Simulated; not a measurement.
# MnRh under changes of volume

One of the cells (13.746 Å³/atom); the others are scaled copies at fixed shape and fractional positions:

```xyz
2
Lattice="2.7789 0.0000 0.0000 0.0000 2.7789 0.0000 0.0000 0.0000 3.5600" Properties=species:S:1:pos:R:3 pbc="T T T"
Rh    1.3895    1.3895    1.7800
Mn    0.0000    0.0000    0.0000
```

| Quantity | Value |
| --- | --- |
| Program | unnamed code |
| Functional | PBE |
| Potentials or basis | all-electron LAPW, scalar-relativistic |
| Cutoff | 294 eV (chosen from the basis error) |
| Basis error allowed | 0.0005 eV/atom |
| k mesh | 10 × 10 × 8 |
| Occupations | fermi-dirac, width 0.05 eV |
| Spin | collinear spin, ferromagnetic start |
| Starting moments | [0.6, 4.0] μB |

```csv
volume (Å³/atom),energy over the lowest point (meV/atom),pressure (GPa),moment (μB per cell)
12.921,?,?,?
13.196,11.48,7.0,3.13
13.471,2.70,3.3,3.24
13.746,0.00,0.0,3.33
14.021,2.93,-2.9,3.42
14.296,10.55,-5.3,3.53
14.571,21.73,-7.4,3.65
```

Q: What does the run at 12.921 Å³/atom give?

A: Energy over the lowest point 26.97 meV/atom; pressure 11.0 GPa; moment 3.02 μB per cell.

Worked out: A Birch-Murnaghan fit of order 3 (a polynomial in V^(-2/3)) to the other rows has its minimum at 13.73 Å³/atom with B0 = V·E''(V) = 159 GPa and B' = 7.3 at fixed shape and positions, which overstates the stiffness. It gives 27.94 meV/atom at 12.921 Å³/atom, against the run's 26.97, and -dE/dV = 12.0 GPa, against 11.0. A parabola through the other rows of the moment, of slope 0.311 μB per Å³/atom there, extrapolates to 3.05 μB, against the run's 3.02.

Energies are extrapolated to zero smearing.

Run times: 7 timed runs behind this (PBE single point; inputs of 2 atoms) took 34 to 84 s of wall time each (median 38 s), on 2 threads of Intel Xeon Platinum 8488C (Sapphire Rapids). Launch command: `dft run input.yaml --threads 2 --pin off --max-ram 6144MiB --backend cpu --events-out ev --progress --plain --runs-dir out`. The hosts were shared, and the program was a development build.
